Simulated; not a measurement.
A point defect in InP

All numbers below come from DFT PBE, scalar-relativistic, plane waves, PAW. Run with 420 eV cutoff, 2×2×2 k-mesh, shifted by half a step, Gaussian smearing of 0.01 eV, collinear spin in charge 0, +2 alone.

Host crystal, relaxed:

```
In P
1.0
     4.20628    0.00000    0.00000
    -2.10314    3.64274    0.00000
     0.00000    0.00000    6.90505
In P
2 2
Direct
  0.66667 0.33333 0.50017
  0.33333 0.66667 0.00017
  0.66667 0.33333 0.87483
  0.33333 0.66667 0.37483
```

Supercell of 48 atoms, rows in host cell vectors: 0 2 -1; 2 0 -1; -2 -2 -1. Atoms relax at the host's cell, keeping the symmetry that the supercell leaves at the site. The cell is small, so energies carry finite-size errors of tenths of an eV. The host's Kohn–Sham gap is 0.50 eV. Atoms are taken from and returned to the elements' standard states. Charged cells are corrected for image charges with the computed static dielectric tensor (mean 14.2) and aligned with the host's potential at far atoms (alignment terms reach 0.19 eV). No band-filling term is added, and the Fermi level counts from the host's valence band top.

The defect is an interstitial at (0.000, 0.000, 0.429) of the host cell.

```json
{"charge": "+3", "E_f at the valence band top (eV)": "2.21", "over the neutral state (eV)": "-1.33", "moment (μB)": "0.00", "largest move (Å)": "1.06", "atoms near the site": "3 P at 2.31 Å"}
{"charge": "+2", "E_f at the valence band top (eV)": "2.17", "over the neutral state (eV)": "-1.36", "moment (μB)": "1.00", "largest move (Å)": "0.87", "atoms near the site": "3 P at 2.36 Å, 3 In at 3.02 Å"}
{"charge": "+1", "E_f at the valence band top (eV)": "2.31", "over the neutral state (eV)": "-1.23", "moment (μB)": "0.00", "largest move (Å)": "0.26", "atoms near the site": "3 P at 2.40 Å, 3 In at 2.77 Å"}
{"charge": "0", "E_f at the valence band top (eV)": "3.53", "over the neutral state (eV)": "0.00", "moment (μB)": "0.50", "largest move (Å)": "0.24", "atoms near the site": "3 P at 2.41 Å, 3 In at 2.75 Å"}
```

Among the charges computed the stable one is +2 at the valence band top, changing to +1 at 0.13 eV. In charge 0 the extra carrier would gain by moving to a band edge of the host, so it isn't bound in the gap. In charge 0 the cell has partly filled bands: a level of the defect may be part filled, the carrier may sit in the host's bands, or levels may cross between the k points, so transitions that involve it are doubtful. Other sites of the defect weren't tried. Fractional moments come from partly filled bands of the small cell.

Task: Which element is it? Judge by the nearest distance in charge 0 and covalent radii.
A. Y
B. P
C. Ca
D. B
E. Ba

Result: B. The nearest neighbour is P at 2.41 Å, and the summed covalent radii with P are 1.91 Å for B, 3.22 Å for Ba, 2.83 Å for Ca, 2.14 Å for P, 2.97 Å for Y, so P fits best. Bonds can miss such sums by a tenth of an ångström or more.

Cost: 6 of the runs behind this took 5.6 s to 15 min of wall time each (median 1.7 min), on 1 to 4 threads of Arm Neoverse V1 or Intel Xeon at 2.5 GHz (Skylake/Cascade Lake), where recorded. Among them: PBE single point (48 atoms), 33 s on 4 threads; PBE relaxation (3 runs, 49 atoms), 2.9 to 15 min each on 4 threads. Launch command of the longest: `dft run input.yaml --threads 4 --pin off --max-ram 10240MiB --backend cpu --events-out ev --progress --plain --runs-dir out`. The times give a sense of scale, and aren't a controlled comparison. Some machines were shared, and the program was a development build.
